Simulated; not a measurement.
The system is TiZn.

```xyz
2
Lattice="3.1237 0.0000 0.0000 0.0000 3.1237 0.0000 0.0000 0.0000 3.1237" Properties=species:S:1:pos:R:3 pbc="T T T"
Zn    0.0000    0.0000    0.0000
Ti    1.5619    1.5619    1.5619
```

The cell comes from a database or a generator and needn't be the stable form of this composition.

* Program: an electronic-structure code
* Task: single point
* Functional: PBE
* Potentials or basis: built-in PAW
* Cutoff: 420 eV (not typed: the program's choice for these potentials)
* k mesh: 9 × 9 × 9
* Occupations: fermi-dirac, width 0.05 eV
* Spin: no spin polarisation

On this cell: pressure 2.4 GPa; largest force zero by symmetry.

The same run follows on a disturbed copy (atoms moved at random, drawn with an rms of 0.05 Å):

```xyz
2
Lattice="3.1237 0.0000 0.0000 0.0000 3.1237 0.0000 0.0000 0.0000 3.1237" Properties=species:S:1:pos:R:3 pbc="T T T"
Zn    0.0093    0.0581   -0.0396
Ti    1.6127    1.5728    1.5683
```

Question: What changes?

Answer: The energy moves by +8.2 meV/atom; pressure 2.7 GPa; largest force 0.424 eV/Å.

Forces in eV/Å, atoms in the order of the input:
```
Zn   0.226 -0.257  0.251
Ti  -0.226  0.257 -0.251
```

Stress tensor (GPa, compression positive):
```
 2.70 -0.14  0.14
-0.14  2.68 -0.16
 0.14 -0.16  2.68
```

Of two timed runs behind this (PBE single point; inputs of 2 atoms), the shorter took 0.88 s of wall time and the longer 12 s, on 2 threads of Intel Xeon at 2.7 GHz. Launch command: `dft run input.yaml --threads 2 --pin off --max-ram 5120MiB --backend cpu --events-out ev --progress --plain --runs-dir out`. The hosts were shared, so the times are rough. The program was a development build.
